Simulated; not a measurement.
**CoSn$_{2}$: a faulty run and its cure**

Intended: CoSn$_{2}$, PBEsol, plane waves and PAW. The input:

```yaml
crystal:
  lattice:
    - [-3.1825, 3.1825, 2.7285]
    - [3.1825, -3.1825, 2.7285]
    - [3.1825, 3.1825, -2.7285]
  atoms:
    - { symbol: Co, position: [0.25, 0.25, 0.0] }
    - { symbol: Co, position: [0.158, 0.342, 0.5] }
    - { symbol: Sn, position: [0.658, 0.158, 0.816] }
    - { symbol: Sn, position: [0.75, 0.75, 0.0] }
    - { symbol: Sn, position: [0.342, 0.842, 0.184] }
    - { symbol: Sn, position: [0.842, 0.658, 0.5] }
basis:
  ecutwfc: 420
kpoints:
  mp_grid: { grid: [8, 8, 8] }
hamiltonian:
  xc: pbesol
scf:
  occupations: { method: gaussian, width: 0.1 }
  max_iter: 98
output:
  forces: true
  stress: true
  eigenvalues: true
```

Command:

```bash
dft run input.yaml --threads 1 --pin off --max-ram 2560MiB --backend cpu --events-out ev --progress --plain --runs-dir out
```

Output, shortened (HF is the Harris–Foulkes energy, dr2 the density residual in eV):

```text
Pseudopotential: Co, paw, valence charge 17, recommended cutoff 420 eV (normal)
Pseudopotential: Sn, paw, valence charge 14, recommended cutoff 420 eV (normal)
Crystal: 6 atoms, lattice volume = 110.540 Å³
Basis set: ecut = 420 eV, 2169 PW (Γ), exchange–correlation on 72×72×72 points (8 copies of the dense FFT grid, shifted against one another)
Bands: 54, of which v1, the nominal top of the filled ones, is band 45 counted from 1 (44 counted from 0)
Symmetry: 2 space group operations
Space group: C2 (ITA 5), of the structure as read, at distance tolerance 4.8e-5 Å
k-points: 150 of 512 (time reversal used)
PAW frozen core: Co, regenerated for the run's functional, and the local potential with it (the file was generated under x = pbe(κ = 0.804, μ = 0.2195), c = pbe(β = 0.0667))
PAW frozen core: Sn, regenerated for the run's functional, and the local potential with it (the file was generated under x = pbe(κ = 0.804, μ = 0.2195), c = pbe(β = 0.0667))
Initial density: superposition of atomic densities, corrected by the library's trained network
SCF iter   1: HF=-33981.989972 eV  Δρ=2.17e-2  dr2=3.71e-1
SCF iter   2: HF=-33981.966374 eV  Δρ=8.36e-3  dr2=6.29e-2
SCF iter   3: HF=-33981.962424 eV  Δρ=1.48e-3  dr2=2.36e-3
SCF iter   4: HF=-33981.962290 eV  Δρ=4.82e-4  dr2=1.58e-4
   ...
SCF iter   7: HF=-33981.962292 eV  Δρ=3.33e-5  dr2=9.53e-7
SCF iter   8: HF=-33981.962292 eV  Δρ=1.60e-5  dr2=1.22e-7
SCF iter   9: F=-33981.962292 eV  HF=-33981.962292 eV  Δρ=4.93e-6  dr2=1.93e-8
SCF 1 converged in 9 iterations: F = -33981.962292 eV  dr2 = 1.93e-8
SCF converged after 9 iterations
Free energy (F): -33981.962292 eV
E sigma→0 (E₀):  -33981.948114 eV
Entropy (-TS):   -0.028357 eV (-4.726 meV/atom)
Fermi energy:    14.763501 eV
--- Forces (eV/Å), atoms counted from 1 ---
  atom   1  Co     0.16754986    -0.16754986    -0.00000000
  atom   2  Co    -0.07618814     0.07618814     0.00000000
  atom   3  Sn    -0.40487228    -0.17551203     0.04362021
  atom   4  Sn     0.91021956    -0.91021956     0.00000000
  atom   5  Sn     0.17551203     0.40487228    -0.04362021
  atom   6  Sn    -0.77218746     0.77218746     0.00000000
--- Stress (GPa, compression-positive) ---
        8.859461      -0.621269      -4.734334
       -0.621269       8.859461      -4.734334
       -4.734333      -4.734333       1.420468
  P = ⅓ Tr σ = 6.3798 GPa (63.798 kbar)
```

Task: Which fault does the input hold?
A. No spin polarisation on a magnet
B. Two atoms' positions swapped
C. An SCF threshold too tight for the iterations allowed
D. Cartesian positions typed as fractional ones
E. One k-point for a metal

Result: B. Two unlike atoms sit on each other's sites. The cure is the atoms on their own sites.

Fix (which also takes the iteration limit of the reference run):

```diff
 crystal:
   atoms:
-    - { symbol: Co, position: [0.158, 0.342, 0.5] }
+    - { symbol: Co, position: [0.75, 0.75, 0.0] }
-    - { symbol: Sn, position: [0.75, 0.75, 0.0] }
+    - { symbol: Sn, position: [0.158, 0.342, 0.5] }
 scf:
-  max_iter: 98
```

With the mended input the run converges and gives a largest force of 0.873 eV/Å, no gap. The faulty run's energy lay 617 meV per atom higher.

The mended run took 19 s on 1 thread of Intel(R) Xeon(R) Platinum 8488C (Sapphire Rapids), on a shared host, peak memory 0.57 GiB.